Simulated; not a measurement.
**WO₃: ¹⁷O NMR of the central transition**

Cell: a computed structure from the Materials Project (it need not be an observed phase), atoms as given.

Space group Im-3 (No. 204); a = 7.5159 Å.

```csv
site,Wyckoff,site symmetry,x,y,z
W,8c,.-3.,0.7500,0.2500,0.2500
O,24g,m..,0.0000,0.2189,0.7222
```

One atom of each set is listed; the run and its k-mesh use a cell of 16 atoms with edges of 6.51, 6.51, 6.51 Å.

Level of theory: DFT, PBE, plane waves and PAW, scalar-relativistic, 420 eV cutoff, Γ-centred 5×5×5 k-points, Fermi–Dirac smearing 0.02 eV.

¹⁷O has I = 5/2 and Q = -25.58 mb (Pyykkö 2018); at 9.4 T its Larmor frequency is ν₀ = 54.3 MHz. Only the quadrupole interaction is simulated: positions count from each site's isotropic chemical shift, and J coupling is left out, as are shift anisotropy and dipolar coupling, which fast spinning averages.

Task: Simulate the second-order pattern (fast magic-angle spinning, Gaussian broadening 0.03 kHz) of site O (2 W at 1.90 Å, angle 161°).

Result: The calculation gives C_Q = -1.80 MHz and η = 0.01, so ν_Q = 0.270 MHz and the centre of gravity lies at -6.61 ppm (-0.359 kHz).

```json
{"offset (kHz)": "-0.9351", "height": "0"}
{"offset (kHz)": "-0.9130", "height": "0"}
{"offset (kHz)": "-0.8910", "height": "3"}
{"offset (kHz)": "-0.8689", "height": "4"}
{"offset (kHz)": "-0.8469", "height": "5"}
{"offset (kHz)": "-0.8248", "height": "5"}
{"offset (kHz)": "-0.8028", "height": "5"}
{"offset (kHz)": "-0.7807", "height": "5"}
{"offset (kHz)": "-0.7586", "height": "5"}
{"offset (kHz)": "-0.7366", "height": "5"}
{"offset (kHz)": "-0.7145", "height": "5"}
{"offset (kHz)": "-0.6925", "height": "5"}
{"offset (kHz)": "-0.6704", "height": "5"}
{"offset (kHz)": "-0.6484", "height": "6"}
{"offset (kHz)": "-0.6263", "height": "6"}
{"offset (kHz)": "-0.6043", "height": "6"}
{"offset (kHz)": "-0.5822", "height": "17"}
{"offset (kHz)": "-0.5602", "height": "66"}
{"offset (kHz)": "-0.5381", "height": "70"}
{"offset (kHz)": "-0.5160", "height": "50"}
{"offset (kHz)": "-0.4940", "height": "42"}
{"offset (kHz)": "-0.4719", "height": "38"}
{"offset (kHz)": "-0.4499", "height": "36"}
{"offset (kHz)": "-0.4278", "height": "34"}
{"offset (kHz)": "-0.4058", "height": "33"}
{"offset (kHz)": "-0.3837", "height": "33"}
{"offset (kHz)": "-0.3617", "height": "33"}
{"offset (kHz)": "-0.3396", "height": "33"}
{"offset (kHz)": "-0.3176", "height": "34"}
{"offset (kHz)": "-0.2955", "height": "35"}
{"offset (kHz)": "-0.2734", "height": "36"}
{"offset (kHz)": "-0.2514", "height": "38"}
{"offset (kHz)": "-0.2293", "height": "41"}
{"offset (kHz)": "-0.2073", "height": "45"}
{"offset (kHz)": "-0.1852", "height": "53"}
{"offset (kHz)": "-0.1632", "height": "71"}
{"offset (kHz)": "-0.1411", "height": "100"}
{"offset (kHz)": "-0.1191", "height": "54"}
{"offset (kHz)": "-0.0970", "height": "4"}
{"offset (kHz)": "-0.0750", "height": "0"}
```

At O V_zz points along the line of its two bonds (within 1°).

Without spin–orbit coupling the gradients at and beside W can be off by some per cent, at some sites by more.

Cost: the run behind this (16 atoms in its input) needed 19 s of wall time on one thread of Arm Neoverse V1. Launch command: `dft run input.yaml --threads 1 --pin off --max-ram 2560MiB --backend cpu --events-out ev --progress --plain --runs-dir out`. The host was shared, and the program was a development build.
